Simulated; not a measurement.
The same calculation of YAgSn, space group P6_3mc as a Python script and as an input file (the DFT code, driven from Python).

`scf.py`:
```python
from collections import Counter

import dft
import numpy as np


def main() -> None:
    structure = (
        dft.Lattice.of((4.70762, 0.0, 0.0), (-2.35381, 4.07692, 0.0), (0.0, 0.0, 7.44648))
        .atom('Y', (0.0, 0.0, 0.99855))
        .atom('Y', (0.0, 0.0, 0.49855))
        .atom('Ag', (2 / 3, 1 / 3, 0.31274))
        .atom('Ag', (1 / 3, 2 / 3, 0.81274))
        .atom('Sn', (2 / 3, 1 / 3, 0.7177))
        .atom('Sn', (1 / 3, 2 / 3, 0.2177))
    )

    calculation = (
        structure.calculation()
        .kpoints(6, 6, 3, center='gamma')
        .basis(19 * dft.Ha)
        .functional(dft.Functional.LDA)
        .occupations('fermi_dirac', width=0.15)
        .forces()
    )
    done = calculation.run()
    summary = done.report

    for key in ('converged', 'n_iterations', 'n_electrons', 'n_kpoints', 'n_pw', 'n_symmetry_ops', 'free_energy_ev', 'fermi_energy_ev'):
        print(f'{key:18s} {summary[key]}')

    forces = np.array(summary['forces_ev_ang'])
    norms = np.linalg.norm(forces, axis=1)
    print('largest force {:.4f} eV/A on atom {}'.format(norms.max(), norms.argmax()))
    print(np.array2string(forces, precision=4, suppress_small=True))

    print('energy terms (eV)')
    for term, value in summary['components'].items():
        if abs(value) > 1e-9:
            print(f'  {term:26s} {value:16.5f}')

    told = Counter((n['data']['severity'], n['data']['kind']) for n in done.notices if n['event'] == 'notice')
    for (severity, kind), count in sorted(told.items()):
        print(f'{severity:8s} {kind} x{count}')

    if done.unlabelled_reasons:
        print('not a label:', done.unlabelled_reasons)
    else:
        print(done.training_frame().splitlines()[0], 'atoms in the frame')


if __name__ == '__main__':
    main()
```

```console
$ python scf.py
converged          True
n_iterations       7
n_electrons        88.0
n_kpoints          14
n_pw               3813
n_symmetry_ops     12
free_energy_ev     -34170.57122887201
fermi_energy_ev    12.510555700080648
largest force 0.0570 eV/A on atom 0
[[-0.     -0.     -0.057 ]
 [-0.      0.     -0.057 ]
 [ 0.      0.      0.0269]
 [ 0.     -0.      0.0269]
 [ 0.      0.      0.0301]
 [ 0.     -0.      0.0301]]
energy terms (eV)
  e_band                           -965.70254
  e_kinetic                        2043.61396
  e_local                         -8680.06067
  e_nonlocal                        221.26700
  e_hartree                        4084.53515
  e_xc                            -1470.46687
  e_vxc                           -1066.15815
  e_paw                          -20980.92476
  e_vpaw                          -1653.42857
  e_augmentation_tail                 0.00007
  e_ewald                         -9391.39738
  e_core_change                       2.95858
  e_smearing                         -0.09632
audit    band_cg_iterations x1
audit    preconditioner_resolved x1
6 atoms in the frame
```

`input.yaml`:
```yaml
crystal:
  lattice:
    - [4.70762, 0.0, 0.0]
    - [-2.35381, 4.07692, 0.0]
    - [0.0, 0.0, 7.44648]
  atoms:
    - { symbol: "Y", position: [0.0, 0.0, 0.99855] }
    - { symbol: "Y", position: [0.0, 0.0, 0.49855] }
    - { symbol: Ag, position: [0.6666666666667, 0.3333333333333, 0.31274] }
    - { symbol: Ag, position: [0.3333333333333, 0.6666666666667, 0.81274] }
    - { symbol: Sn, position: [0.6666666666667, 0.3333333333333, 0.7177] }
    - { symbol: Sn, position: [0.3333333333333, 0.6666666666667, 0.2177] }
basis:
  ecutwfc: 517.0163386738
kpoints:
  mp_grid: { grid: [6, 6, 3], shift: [0.0, 0.0, 0.0] }
hamiltonian:
  xc: lda
scf:
  occupations: { method: fermi_dirac, width: 0.15 }
output:
  forces: true
```

The program run on that file:
```console
$ dft run input.yaml --threads 1 --pin off --max-ram 3072MiB --backend cpu --events-out ev --progress --plain --runs-dir out
band count auto-derived: 51 (N_el = 88.0; filled up to band 44; 50 by the electrons, moments and atoms)
Engine: dft, aarch64-unknown-linux-gnu
Pseudopotentials: kind: paw
Pseudopotential: Y, paw, valence charge 11, recommended cutoff 420 eV (normal), Y.paw
Pseudopotential: Ag, paw, valence charge 19, recommended cutoff 420 eV (normal), Ag.paw
Pseudopotential: Sn, paw, valence charge 14, recommended cutoff 420 eV (normal), Sn.paw
Functional definition: SPW92
  exchange = slater_x
  correlation = pw_c
Crystal: 6 atoms, lattice volume = 142.917 Å³
Basis set: ecut = 517.0163386738 eV, 3813 PW (Γ)
Bands: 51, of which v1, the nominal top of the filled ones, is band 44 counted from 1 (43 counted from 0)
Symmetry: 12 space group operations
Space group: P63mc (ITA 186), of the structure as read, at distance tolerance 5.2e-5 Å
k-points: 14 of 108 (time reversal used)
Non-local potential: Y, projectors of the file, l = 0: 3, l = 1: 2, l = 2: 2, l = 3: 1
Non-local potential: Ag, projectors of the file, l = 0: 3, l = 1: 2, l = 2: 2, l = 3: 1
Non-local potential: Sn, projectors of the file, l = 0: 2, l = 1: 2, l = 2: 2, l = 3: 2
PAW form: soft (Blöchl's): semilocal exchange-correlation on the pseudo side does not see the compensation charge
PAW frozen core: Y, regenerated for the run's functional, and the local potential with it (the file was generated under x = pbe(κ = 0.804, μ = 0.2195149727645171), c = pbe(β = 0.06672455060314922))
PAW frozen core: Ag, regenerated for the run's functional, and the local potential with it (the file was generated under x = pbe(κ = 0.804, μ = 0.2195149727645171), c = pbe(β = 0.06672455060314922))
PAW frozen core: Sn, regenerated for the run's functional, and the local potential with it (the file was generated under x = pbe(κ = 0.804, μ = 0.2195149727645171), c = pbe(β = 0.06672455060314922))
PAW one-centre angular grid: Y, 590 points (default); XC on 64 Gauss nodes
PAW one-centre angular grid: Ag, 590 points (default); XC on 64 Gauss nodes
PAW one-centre angular grid: Sn, 590 points (default); XC on 64 Gauss nodes
Initial density: superposition of atomic densities (neutral atoms: chi_scale 0, normalization atom), corrected by the library's trained network
Initial wavefunctions: pseudopotential atomic-orbital guess
Functional: x = slater, c = lda
SCF iter   1: F=—  HF=-34170.588339 eV  |F-HF|=—  |Δ(HF+E_count)|=         —  Δρ=8.44e-3  dr2=6.60e-2  ethr=1.77e-3  ⟨swp⟩=6.5  Hψ=2541  notcnv=0
preconditioner: auto → Kerker (q_TF=auto, 2.516 Å⁻¹)  [metal: Δε(μ)=0.163 eV  Ē_g=14.438 eV  σ=0.150 eV  W_gap=0.26  n_scr=34 (ndim 8)  ℏωp=25.6 eV  f_vac=0.000  D(μ)=1.11/eV (n_scr^D=2)]
SCF iter   2: F=—  HF=-34170.574045 eV  |F-HF|=—  |Δ(HF+E_count)|=   1.43e-2  Δρ=3.64e-3  dr2=1.05e-2  ethr=7.50e-5  ⟨swp⟩=2.4  Hψ=1273  notcnv=0
SCF iter   3: F=—  HF=-34170.571634 eV  |F-HF|=—  |Δ(HF+E_count)|=   2.41e-3  Δρ=1.32e-3  dr2=1.91e-3  ethr=1.19e-5  ⟨swp⟩=2.4  Hψ=921  notcnv=0
SCF iter   4: F=—  HF=-34170.571188 eV  |F-HF|=—  |Δ(HF+E_count)|=   4.45e-4  Δρ=2.12e-4  dr2=1.05e-4  ethr=2.18e-6  ⟨swp⟩=2.0  Hψ=965  notcnv=0
SCF iter   5: F=—  HF=-34170.571231 eV  |F-HF|=—  |Δ(HF+E_count)|=   4.31e-5  Δρ=8.67e-5  dr2=1.26e-5  ethr=1.19e-7  ⟨swp⟩=2.4  Hψ=1026  notcnv=0
SCF iter   6: F=—  HF=-34170.571229 eV  |F-HF|=—  |Δ(HF+E_count)|=   2.51e-6  Δρ=1.36e-5  dr2=3.36e-7  ethr=1.43e-8  ⟨swp⟩=2.1  Hψ=1108  notcnv=0
SCF iter   7: F=-34170.571229 eV  HF=-34170.571229 eV  |F-HF|=1.06e-8  |Δ(HF+E_count)|=   3.67e-8  Δρ=3.65e-6  dr2=2.12e-8  ethr=1.62e-10  ⟨swp⟩=5.0  Hψ=2491  notcnv=0
SCF 1 converged in 7 iterations: F = -34170.571229 eV  dr2 = 2.12e-8
  greatest PAW one-centre occupation: 1.003 electrons in one spin orbital (limit 2), on the Ag atom at site 3 (counted from 0), in its partial waves of l = 0
SCF converged after 7 iterations
Free energy (F): -34170.571229 eV
Harris-Foulkes:  -34170.571229 eV  (|F-HF|=1.06e-8)
Internal energy: -34170.474912 eV  (E = F + TS)
E sigma→0 (E₀):  -34170.523070 eV
Entropy (-TS):   -0.096317 eV (-16.053 meV/atom)
Fermi energy:    12.510556 eV
--- Per-component energies (eV) ---
  E_band       = -965.702555
  E_kinetic    = 2043.613967
  E_local      = -8680.060720  (includes V_loc(G=0)·N_el)
  E_nonlocal   = 221.267009
  E_hartree    = 4084.535193
  E_xc         = -1470.466867
  E_vxc        = -1066.158146  (∫ρ·V_xc dr)
  E_paw        = -20980.924769  (= ΣΔE_a)
  E_vpaw       = -1653.428581  (= ΣTr[D̂ρ^β])
  E_aug_tail   = 0.000071  (compensation charges beyond the density's cutoff)
  E_ewald      = -9391.397379
  E_core_change = 2.958583  (= ΣΔE_core)
  E_smearing   = -0.096317  (= −TS)
  E_closure    = 0.000000  (closes the sum)
  Σ components = -34170.571229   (vs F -34170.571229, Δ=0.00e0)
--- Forces (eV/Å), atoms counted from 1 ---
  atom   1  Y      0.00000000    -0.00000000    -0.05700194
  atom   2  Y      0.00000000     0.00000000    -0.05700194
  atom   3  Ag     0.00000000     0.00000000     0.02690260
  atom   4  Ag     0.00000000    -0.00000000     0.02690260
  atom   5  Sn     0.00000000     0.00000000     0.03010528
  atom   6  Sn     0.00000000    -0.00000000     0.03010528
  max |Σ_I F_I| component: 1.19e-5 eV/Å
```

What to keep in mind:
- Total energies depend on the potentials; only differences at equal settings carry meaning. A total without «per atom» is that of the cell as typed.
- The energy terms are those on the plane-wave grid, with the one-centre PAW part apart; e_band, e_vxc and e_vpaw aren't summands of the total.
- The mesh is modest for a metal, so energies can be off by several to tens of meV an atom and pressures by half a GPa or more; differences at equal mesh fare better.
- The zero of the levels is a convention of the potentials, so an absolute Fermi energy is no work function.
- The smearing is wide enough that free energy and stress hold a thermal part of the electrons.
- This cell is a computed structure, which may not be the phase found in nature.
- Levels are Kohn-Sham eigenvalues on this mesh, without spin-orbit coupling.

(Lines on the test bed's own set-up are left out of the output.)

Cost: 3 timed runs behind this (inputs of 6 atoms) needed 8.5 to 9.1 s of wall time each, on one thread (processor not recorded). The program was a development build.
